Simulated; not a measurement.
A surface is cut from this relaxed crystal of MgPd:

```cif
data_structure
_symmetry_space_group_name_H-M 'Pm-3m'
_symmetry_Int_Tables_number 221
_cell_length_a 3.1861
_cell_length_b 3.1861
_cell_length_c 3.1861
_cell_angle_alpha 90.000
_cell_angle_beta 90.000
_cell_angle_gamma 90.000
_cell_volume 32.34
loop_
_atom_site_label
_atom_site_type_symbol
_atom_site_symmetry_multiplicity
_atom_site_Wyckoff_symbol
_atom_site_fract_x
_atom_site_fract_y
_atom_site_fract_z
_atom_site_occupancy
Mg1 Mg 1 a 0.00000 0.00000 0.00000 1
Pd1 Pd 1 b 0.50000 0.50000 0.50000 1
```

Miller indices refer to the conventional cell of Pm-3m (No. 221), a = 3.186 Å, b = 3.186 Å, c = 3.186 Å, α = 90.00°, β = 90.00°, γ = 90.00°.

Method: DFT PBE, scalar-relativistic, plane waves, PAW. Cutoff 420 eV, Gaussian smearing of 0.10 eV, no spin polarisation. A dipole correction acts along the normal.

A relaxed slab with low-index faces, about a nanometre thick, has these properties:

* Surface energy (mean of both faces): 1.43 J/m²
* Work function: 3.06 eV (top), 4.57 eV (bottom)
* Dipole of the slab along +c, per cell: 0.08 e·Å

Q: Which low-index plane was cut, and which atoms end it?

A: The (100) plane, with Mg in the top plane and Pd in the bottom one as cut, before relaxation. The planes from bottom to top: Pd, Mg, Pd, Mg, Pd, Mg, Pd, Mg.

Wall-clock times, where recorded: PBE cell relaxation (2 atoms), 4.3 s on 2 threads; PBE single point (2 runs, 2 to 8 atoms), 1.5 to 51 s each on one thread; PBE relaxation (8 atoms), 2.6 min on one thread. They ran on Intel Xeon 6975P-C (Granite Rapids) or Intel Xeon Platinum 8488C (Sapphire Rapids), where recorded. Each time covers all that its run computed. Some hosts were shared with other jobs. The program was a development build.
